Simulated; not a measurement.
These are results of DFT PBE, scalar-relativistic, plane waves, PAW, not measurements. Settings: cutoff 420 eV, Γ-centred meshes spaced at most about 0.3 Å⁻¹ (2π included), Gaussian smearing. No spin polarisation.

These are static total energies at zero pressure.

Two forms of AlGaAs2 were relaxed alike.

A.

```
Al Ga As
1.0
    -2.86849    2.86849    5.73798
     2.86849   -2.86849    5.73798
     2.86849    2.86849   -5.73798
Al Ga As
2 2 4
Direct
  0.50000 0.50000 0.00000
  0.25000 0.75000 0.50000
  0.00000 0.00000 0.00000
  0.75000 0.25000 0.50000
  0.37500 0.37631 0.50131
  0.62369 0.12500 0.99869
  0.87500 0.87369 0.49869
  0.12631 0.62500 0.00131
```

B.

```
Al Ga As
1.0
     4.05840    0.00000    0.00000
     0.00000    4.05840    0.00000
     0.00000    0.00000    5.73349
Al Ga As
1 1 2
Direct
  0.50000 0.50000 0.50000
  0.00000 0.00000 0.00000
  0.50000 0.00000 0.25171
  0.00000 0.50000 0.74829
```

Question: Which is lower in energy, and by how much?

Answer: They are level within the accuracy (under 1 meV/atom apart). A has the chalcopyrite type, space group I-42d (No. 122), 23.6 Å³/atom and a gap of 0.99 eV on its mesh; B has Al and Ga ordered on zinc blende sites, space group P-4m2 (No. 115), 23.6 Å³/atom and a gap of 0.86 eV. In A, Al is surrounded by 4 As at 2.48 Å; Ga has 4 As at 2.49 Å; around As lie 2 Al at 2.48 Å and 2 Ga at 2.49 Å. In B, Al has 4 As at 2.48 Å; Ga is surrounded by 4 As at 2.49 Å; around As lie 2 Al at 2.48 Å and 2 Ga at 2.49 Å. Both come from invented guesses. Shaken at random and relaxed again, B came back.

Kohn–Sham gaps at this level usually fall short of measured ones. Cells without such a test can be saddle points.
